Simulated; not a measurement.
A plane-wave DFT run (scalar-relativistic PAW potentials unless the input names others): input and command.

```yaml
crystal:
  lattice:
    - [5.3290587064, 0.0, 0.0]
    - [-2.6645293532, 4.615100218, 0.0]
    - [0.0, 0.0, 5.420429982]
  atoms:
    - { symbol: Cs, position: [0.3333333333, 0.6666666667, 0.2554567424] }
    - { symbol: Cs, position: [0.6666666667, 0.3333333333, 0.7445432576] }
    - { symbol: Pt, position: [0.0, 0.0, 0.0] }
    - { symbol: C, position: [0.0, 0.0, 0.3521277449] }
    - { symbol: C, position: [0.0, 0.0, 0.6478722551] }
basis:
  ecutrho_ratio: 6
kpoints:
  mp_grid: { grid: [6, 6, 6] }
hamiltonian:
  xc: pbesol
scf:
  occupations: { method: gaussian, width: 0.02 }
  algorithm: density_mixing
output:
  forces: true
  eigenvalues: true
  stress: true
```

```bash
dft run input.yaml --threads 1 --pin off --max-ram 1331MiB --backend cpu --events-out ev --progress --plain --runs-dir out
```

Abridged log:
```
Basis set: ecut = 420 eV, 2581 PW (Γ), exchange–correlation on 90×90×90 points (8 copies of the dense FFT grid, shifted against one another)
Bands: 27, of which v1, the nominal top of the filled ones, is band 22 counted from 1 (21 counted from 0)
Symmetry: 12 space group operations
k-points: 34 of 216
SCF iter   1: F=—  HF=-24046.786150 eV  |F-HF|=—  |Δ(HF+E_count)|=         —  Δρ=6.89e-3  dr2=8.45e-2  ethr=1.77e-3  ⟨swp⟩=7.2  Hψ=4374  notcnv=0
SCF iter   2: F=—  HF=-24046.766550 eV  |F-HF|=—  |Δ(HF+E_count)|=   1.96e-2  Δρ=2.44e-3  dr2=1.22e-2  ethr=1.92e-4  ⟨swp⟩=2.1  Hψ=1846  notcnv=0  defer=33
SCF iter   3: F=—  HF=-24046.764626 eV  |F-HF|=—  |Δ(HF+E_count)|=   1.92e-3  Δρ=1.32e-3  dr2=2.50e-3  ethr=2.78e-5  ⟨swp⟩=2.1  Hψ=1366  notcnv=0  defer=33
SCF iter   4: F=—  HF=-24046.764367 eV  |F-HF|=—  |Δ(HF+E_count)|=   2.59e-4  Δρ=4.51e-4  dr2=3.93e-4  ethr=5.67e-6  ⟨swp⟩=2.0  Hψ=1367  notcnv=0  defer=33
SCF iter   5: F=—  HF=-24046.764427 eV  |F-HF|=—  |Δ(HF+E_count)|=   6.04e-5  Δρ=9.86e-5  dr2=2.48e-5  ethr=8.94e-7  ⟨swp⟩=2.1  Hψ=1411  notcnv=0  defer=33
SCF iter   6: F=—  HF=-24046.764450 eV  |F-HF|=—  |Δ(HF+E_count)|=   2.34e-5  Δρ=2.21e-5  dr2=1.06e-6  ethr=5.64e-8  ⟨swp⟩=2.0  Hψ=1482  notcnv=0  defer=33
SCF iter   7: F=—  HF=-24046.764452 eV  |F-HF|=—  |Δ(HF+E_count)|=   1.94e-6  Δρ=6.51e-6  dr2=1.04e-7  ethr=2.40e-9  ⟨swp⟩=2.0  Hψ=1402  notcnv=0  defer=33
SCF iter   8: F=-24046.764453 eV  HF=-24046.764453 eV  |F-HF|=2.15e-8  |Δ(HF+E_count)|=   3.38e-7  Δρ=1.67e-6  dr2=6.59e-9  ethr=2.27e-10  ⟨swp⟩=9.3  Hψ=4160  notcnv=0
SCF 1 converged in 8 iterations: F = -24046.764453 eV  dr2 = 6.59e-9
SCF converged after 8 iterations
Free energy (F): -24046.764453 eV
Harris-Foulkes:  -24046.764453 eV  (|F-HF|=2.15e-8)
Internal energy: -24046.764441 eV  (E = F + TS)
E sigma→0 (E₀):  -24046.764447 eV
Entropy (-TS):   -0.000012 eV (-0.002 meV/atom)
Fermi energy:    7.853959 eV
--- Forces (eV/Å), atoms counted from 1 ---
  atom   1  Cs     0.00000000     0.00000000     0.23339866
  atom   2  Cs     0.00000000     0.00000000    -0.23339866
  atom   3  Pt     0.00000000     0.00000000     0.00000000
  atom   4  C      0.00000000     0.00000000     8.92777392
  atom   5  C      0.00000000     0.00000000    -8.92777392
--- Stress (GPa, compression-positive) ---
        4.372449       0.000000       0.000000
        0.000000       4.372449       0.000000
        0.000000       0.000000     -15.078811
  P = ⅓ Tr σ = -2.1113 GPa (-21.113 kbar)
```

Apart from outputs and empty bands, the input differs from a reference run on usual settings in hamiltonian.xc: "pbe" → "pbesol"; basis.ecutrho_ratio: not typed → 6; scf.algorithm: not typed → "density_mixing"; basis.ecutwfc: 420 → not typed. The reference, at the same geometry (not necessarily relaxed), gave pressure 0.31 GPa, largest force 9.193 eV/Å, gap on the mesh 0.08 eV. This run converged in 8 SCF iterations (reference: 7) with a total energy on another zero, pressure -2.11 GPa, largest force 8.928 eV/Å, gap on the mesh 0.07 eV.

Time and hardware: of two timed runs behind this (inputs of 5 atoms), the shorter took 8.4 s of wall time and the longer 9.4 s, on one thread (processor not recorded). Of these: PBE single point, 8.4 s. The program was a development build.
